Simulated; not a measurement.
A plane-wave DFT run (scalar-relativistic PAW potentials unless the input names others): input and command.

```yaml
crystal:
  lattice:
    - [0.0, -3.0601336871, 3.0601336871]
    - [-3.0601336871, 3.0601336871, 0.0]
    - [-3.0601336871, -3.0601336871, -3.0601336871]
  atoms:
    - { symbol: Al, position: [0.6666666667, 0.3333333333, 0.1666666667] }
    - { symbol: Al, position: [0.3333333333, 0.6666666667, 0.8333333333] }
    - { symbol: Al, position: [0.0, 0.0, 0.5] }
    - { symbol: Pt, position: [0.0, 1.0, 0.0] }
    - { symbol: Pt, position: [0.6666666667, 0.3333333333, 0.6666666667] }
    - { symbol: Pt, position: [0.3333333333, 0.6666666667, 0.3333333333] }
basis:
  ecutwfc: 420
kpoints:
  mp_grid: { grid: [12, 12, 8] }
hamiltonian:
  xc: pbesol
  hubbard: { sites: [{ species: Pt, l: d, u_eff: -5.0 }] }
scf:
  occupations: { method: gaussian, width: 0.1 }
  max_iter: 50
output:
  forces: true
  eigenvalues: true
  stress: true
relax:
  adjacent_minimum: "off"
  f_tol: 0.015
  max_steps: 60
  cell: { stress_tol: 0.15 }
```

```bash
dft run input.yaml --threads 1 --pin off --max-ram 2560MiB --backend cpu --events-out ev --progress --plain --runs-dir out
```

Abridged log:
```
The last accepted step is kept in <dir> (removed where the run ends without a failure and the disk answers)
Al: projections on atomic orbitals take those of the free atom [Ne] 3s2 3p1, of charge +0.00 (hamiltonian.pseudopotentials.projection_atoms); the dataset's partial waves leave at most 3.3e-8 of an orbital's norm unspanned inside its sphere
Pt: projections on atomic orbitals take those of the free atom [Kr 4d10 4f14] 5s2 5p6 5d9 6s1, of charge +0.00 (hamiltonian.pseudopotentials.projection_atoms); the dataset's partial waves leave at most 9.1e-5 of an orbital's norm unspanned inside its sphere
Pseudopotentials: kind: paw
Pseudopotential: Al, paw, valence charge 3, recommended cutoff 420 eV (normal)
Pseudopotential: Pt, paw, valence charge 18, recommended cutoff 420 eV (normal)
Functional definition: PBEsol
Crystal: 6 atoms, lattice volume = 85.969 Å³
Basis set: ecut = 420 eV, 1715 PW (Γ), exchange–correlation on 60×60×72 points (8 copies of the dense FFT grid, shifted against one another)
Bands: 38, of which v1, the nominal top of the filled ones, is band 32 counted from 1 (31 counted from 0)
Symmetry: 36 space group operations
Space group: Pm-3m (ITA 221), of the structure as read, at distance tolerance 4.4e-5 Å
k-points: 131 of 1152
Initial density: superposition of atomic densities (chi_scale 0.1, normalization cell, long waves of neutral atoms under a Hubbard term (reshape's long-wave potential 0.00 eV rms, cloud 2.57 Å wide))
Initial wavefunctions: pseudopotential atomic-orbital guess
Functional: x = pbesol(κ = 0.804, μ = 0.12345679), c = pbesol(β = 0.046)
SCF iter   1: F=—  HF=-38743.223300 eV  |F-HF|=—  |Δ(HF+E_count)|=         —  Δρ=1.51e-1  dr2=2.67e1  ethr=3.10e-3  ⟨swp⟩=6.8  Hψ=20337  notcnv=0  defer=1
SCF iter   2: F=—  HF=-38737.632952 eV  |F-HF|=—  |Δ(HF+E_count)|=    5.59e0  Δρ=2.78e-2  dr2=3.47e-1  ethr=3.10e-3  ⟨swp⟩=3.0  Hψ=11140  notcnv=0  defer=167
SCF iter   3: F=—  HF=-38737.572444 eV  |F-HF|=—  |Δ(HF+E_count)|=   6.05e-2  Δρ=1.67e-2  dr2=1.33e-1  ethr=5.51e-4  ⟨swp⟩=1.4  Hψ=6061  notcnv=0  defer=165
SCF iter   4: F=—  HF=-38737.545394 eV  |F-HF|=—  |Δ(HF+E_count)|=   2.70e-2  Δρ=7.41e-3  dr2=2.88e-2  ethr=2.11e-4  ⟨swp⟩=1.0  Hψ=4780  notcnv=0  defer=165
SCF iter   5: F=—  HF=-38737.535379 eV  |F-HF|=—  |Δ(HF+E_count)|=   1.00e-2  Δρ=1.72e-3  dr2=1.82e-3  ethr=4.57e-5  ⟨swp⟩=1.7  Hψ=6270  notcnv=0  defer=165
SCF iter   6: F=—  HF=-38737.534863 eV  |F-HF|=—  |Δ(HF+E_count)|=   5.16e-4  Δρ=1.60e-4  dr2=1.71e-5  ethr=2.89e-6  ⟨swp⟩=2.7  Hψ=8697  notcnv=0  defer=165
SCF iter   7: F=—  HF=-38737.534861 eV  |F-HF|=—  |Δ(HF+E_count)|=   2.10e-6  Δρ=2.85e-5  dr2=8.81e-7  ethr=2.72e-8  ⟨swp⟩=2.8  Hψ=8280  notcnv=0  defer=166
SCF iter   8: F=-38737.534861 eV  HF=-38737.534861 eV  |F-HF|=2.02e-9  |Δ(HF+E_count)|=   2.33e-7  Δρ=2.37e-6  dr2=3.19e-9  ethr=1.59e-10  ⟨swp⟩=9.8  Hψ=21586  notcnv=0
SCF 1 converged in 8 iterations: F = -38737.534861 eV  dr2 = 3.19e-9
relax step   1: F+E_penalty+E_count = -38737.53486096 eV  Δ(F+E_penalty+E_count) = +0.000e0 eV  max|allowed force component| = 1.578e-26 eV/Å  Δτ_max = 0.0000 Å  P = +1.187 GPa  Ω = 85.969 Å³  (8 SCF iters, dr2 threshold 1.00e-7 eV, accepted)
Crystal: 6 atoms, lattice volume = 86.820 Å³
Initial density: handed on by an earlier stage of this run
Initial wavefunctions: those handed on with the density
   ...
SCF iter   1: F=—  HF=-38737.536626 eV  |F-HF|=—  |Δ(HF+E_count)|=         —  Δρ=5.60e-4  dr2=3.97e-4  ethr=5.68e-7  ⟨swp⟩=2.6  Hψ=21928  notcnv=0
SCF iter   2: F=—  HF=-38737.536532 eV  |F-HF|=—  |Δ(HF+E_count)|=   9.36e-5  Δρ=1.89e-4  dr2=2.00e-5  ethr=5.68e-7  ⟨swp⟩=2.0  Hψ=6592  notcnv=0
SCF iter   3: F=—  HF=-38737.536526 eV  |F-HF|=—  |Δ(HF+E_count)|=   6.01e-6  Δρ=8.91e-5  dr2=4.33e-6  ethr=3.18e-8  ⟨swp⟩=1.2  Hψ=5478  notcnv=0
SCF iter   4: F=-38737.536525 eV  HF=-38737.536525 eV  |F-HF|=2.56e-8  |Δ(HF+E_count)|=   1.40e-6  Δρ=1.03e-5  dr2=5.28e-8  ethr=9.52e-10  ⟨swp⟩=2.6  Hψ=19516  notcnv=0
SCF 3 converged in 4 iterations: F = -38737.536525 eV  dr2 = 5.28e-8
relax step   3: F+E_penalty+E_count = -38737.53652491 eV  Δ(F+E_penalty+E_count) = -1.000e-3 eV  max|allowed force component| = 1.124e-26 eV/Å  Δτ_max = 0.0000 Å  P = -0.009 GPa  Ω = 86.476 Å³  energy of the carried Pulay correction = -1.919e-4 eV  (4 SCF iters, dr2 threshold 6.00e-7 eV, accepted)
Initial wavefunctions: pseudopotential atomic-orbital guess (no wavefunctions were taken with the density)
SCF iter   1: F=—  HF=-38737.536714 eV  |F-HF|=—  |Δ(HF+E_count)|=         —  Δρ=6.68e-5  dr2=1.34e-7  ethr=6.30e-8  ⟨swp⟩=3.1  Hψ=32815  notcnv=0
SCF iter   2: F=—  HF=-38737.536714 eV  |F-HF|=—  |Δ(HF+E_count)|=   2.59e-8  Δρ=3.41e-5  dr2=4.40e-8  ethr=2.13e-10  ⟨swp⟩=1.7  Hψ=5871  notcnv=0
SCF iter   3: F=—  HF=-38737.536714 eV  |F-HF|=—  |Δ(HF+E_count)|=   7.04e-8  Δρ=1.51e-6  dr2=1.30e-9  ethr=6.99e-11  ⟨swp⟩=1.0  Hψ=4980  notcnv=0
SCF iter   4: F=-38737.536714 eV  HF=-38737.536714 eV  |F-HF|=1.09e-10  |Δ(HF+E_count)|=  4.29e-10  Δρ=1.00e-6  dr2=2.78e-10  ethr=1.00e-12  ⟨swp⟩=5.1  Hψ=17223  notcnv=0
SCF 4 converged in 4 iterations: F = -38737.536714 eV  dr2 = 2.78e-10
SCF converged after 4 iterations
Free energy (F): -38737.536714 eV
Harris-Foulkes:  -38737.536714 eV  (|F-HF|=1.09e-10)
Internal energy: -38737.522430 eV  (E = F + TS)
E sigma→0 (E₀):  -38737.529572 eV
Entropy (-TS):   -0.014284 eV (-2.381 meV/atom)
Fermi energy:    17.883335 eV
--- Forces (eV/Å), atoms counted from 1 ---
  atom   1  Al     0.00000000     0.00000000     0.00000000
  atom   2  Al     0.00000000     0.00000000     0.00000000
  atom   3  Al     0.00000000     0.00000000     0.00000000
  atom   4  Pt     0.00000000     0.00000000     0.00000000
  atom   5  Pt     0.00000000     0.00000000     0.00000000
  atom   6  Pt     0.00000000     0.00000000     0.00000000
--- Stress (GPa, compression-positive) ---
       -0.008106       0.006581       0.006581
        0.006581      -0.008106       0.006581
        0.006581       0.006581      -0.008106
  P = ⅓ Tr σ = -0.0081 GPa (-0.081 kbar)
Occupation matrices written to <dir>
--- Relaxed structure (3 steps of the walk, 3 accepted, 1 SCFs on fresh bases) ---
  F+E_penalty+E_count = -38737.53671439 eV   max|allowed force component| = 5.186e-28 eV/Å   (the final SCF, on the basis selected at the relaxed cell)
  cell:  # Å, volume = 86.4761 Å³
    - [0.0, -3.06586762, 3.06586762]
    - [-3.06586762, 3.06586762, 0.0]
    - [-3.06667571, -3.06667571, -3.06667571]
  atoms:
    - { symbol: Al, position: [0.66666666, 0.33333333, 0.16666666] }
    - { symbol: Al, position: [0.33333333, 0.66666666, 0.83333333] }
    - { symbol: Al, position: [0.0, 0.0, 0.5] }
    - { symbol: Pt, position: [0.0, 1.0, 0.0] }
    - { symbol: Pt, position: [0.66666666, 0.33333333, 0.66666666] }
    - { symbol: Pt, position: [0.33333333, 0.66666666, 0.33333333] }
```

Problem. What should be changed?

Solution. The fault is an enormous or negative U (hamiltonian.hubbard: not typed → {"sites": [{"species": "Pt", "l": "d", "u_eff": -5.0}]}, the first being the value of the sound run). Setting it back cures it. The run converged all the same, with an energy at zero smearing 1.1 eV/atom below the reference's (the Hamiltonian itself differs), a relaxed volume of 14.41 Å³/atom, pressure -0.01 GPa, largest force 0.000 eV/Å, no gap on the mesh, so convergence alone doesn't show that an input is right. A reference run from the same start on usual settings converged, and the end of its own relaxation has a relaxed volume of 14.33 Å³/atom, pressure 0.03 GPa, largest force 0.000 eV/Å, no gap on the mesh.

The run took 54 s on 1 thread of Intel(R) Xeon(R) 6975P-C (Granite Rapids), on a shared host, peak memory 0.88 GiB.